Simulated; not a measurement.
## ZrSnTe

Computed with an electronic-structure code (plane waves, PAW, 420 eV cutoff): PBE with spin–orbit coupling, two-component spinors, Γ-centred 8×8×4 mesh, 0.05 eV Gaussian smearing. The datasets are the program's generated set soft_2.

```
Sn Te Zr
1.0
     4.10451    0.00000    0.00000
     0.00000    4.10451    0.00000
     0.00000    0.00000    8.79931
Sn Te Zr
2 2 2
Cartesian
  0.0000 0.0000 0.0000
  2.0523 2.0523 0.0000
  2.0523 0.0000 5.4482
  0.0000 2.0523 3.3511
  2.0523 0.0000 2.3226
  0.0000 2.0523 6.4768
```

The chain of runs began from a structure of the Materials Project database, expanded in volume; all values here are this work's own. Such entries can be computed or ordered models and not known phases.

Problem. Which orbitals carry the states at the Fermi level, and how many states are there?

Solution. The filled and empty bands only just touch, so this is a zero-gap or semimetallic case rather than a good metal. Within 0.1 eV of it: Zr 4d 75 %, Sn 5p 13 % (shares among the projected shells). The density of states at the Fermi level is about 0.67 states/eV per cell, averaged over 0.3 eV.

Density of states (tetrahedra, averaged over 0.3 eV; states/eV per cell of 6 atoms; energy in eV from the Fermi level; projections on Löwdin-orthogonalised atomic orbitals, summed over sites):

```csv
E,total,Zr 4d,Te 5p,Sn 5p,Zr 5s,Sn 5s
-5.80,0.7,0.1,0.2,0.1,0.0,0.2
-5.50,3.5,0.5,2.1,0.4,0.3,0.2
-5.20,5.4,0.7,3.3,0.6,0.4,0.2
-4.90,2.4,0.3,1.2,0.5,0.1,0.2
-4.60,2.3,0.3,1.2,0.5,0.1,0.1
-4.30,2.7,0.4,1.4,0.5,0.1,0.2
-4.00,2.9,0.5,1.4,0.7,0.2,0.1
-3.70,3.3,0.6,1.7,0.6,0.1,0.1
-3.40,4.6,0.9,2.5,0.8,0.1,0.1
-3.10,5.7,1.3,3.1,1.0,0.1,0.1
-2.80,5.6,1.5,2.8,1.1,0.0,0.1
-2.50,4.6,1.4,1.9,1.1,0.0,0.1
-2.20,3.6,1.2,1.2,0.9,0.0,0.1
-1.90,4.7,2.0,0.9,1.6,0.1,0.1
-1.60,5.3,2.4,0.9,1.8,0.0,0.1
-1.30,3.9,1.8,0.8,1.1,0.0,0.1
-1.00,3.2,1.4,0.8,0.8,0.0,0.1
-0.70,1.3,0.6,0.3,0.4,0.0,0.0
-0.40,1.7,0.9,0.3,0.4,0.0,0.1
-0.10,1.0,0.6,0.1,0.2,0.0,0.0
0.20,2.3,1.8,0.1,0.2,0.0,0.1
0.50,2.8,2.1,0.2,0.1,0.0,0.1
0.80,4.7,3.5,0.4,0.2,0.1,0.1
1.10,6.8,5.1,0.4,0.4,0.1,0.2
1.40,9.4,6.6,0.6,0.8,0.3,0.5
1.70,9.3,6.6,0.5,0.7,0.3,0.6
2.00,5.0,3.0,0.5,0.6,0.2,0.3
2.30,3.5,1.8,0.6,0.5,0.1,0.2
2.60,5.9,3.1,1.3,0.7,0.2,0.2
2.90,4.1,2.0,0.9,0.5,0.2,0.1
3.20,4.9,2.1,1.1,0.9,0.2,0.2
3.50,4.8,1.7,0.8,0.8,0.8,0.1
3.80,4.1,0.9,0.5,0.9,0.8,0.1
4.10,3.3,0.6,0.3,0.9,0.5,0.1
4.40,4.1,0.8,0.4,1.2,0.6,0.1
4.70,4.2,0.9,0.4,1.3,0.5,0.1
5.00,1.9,0.2,0.1,0.5,0.3,0.1
```

The run behind this (6 atoms in its input, 3 SCF iterations) took 7.3 min on 4 threads of Arm Neoverse V2, with a peak memory of 3.3 GiB. Command: `dft run input.yaml --threads 4 --pin off --max-ram 7168MiB --backend cpu --events-out ev --progress --plain --runs-dir out`. The host was shared with other jobs. The program was a development build.
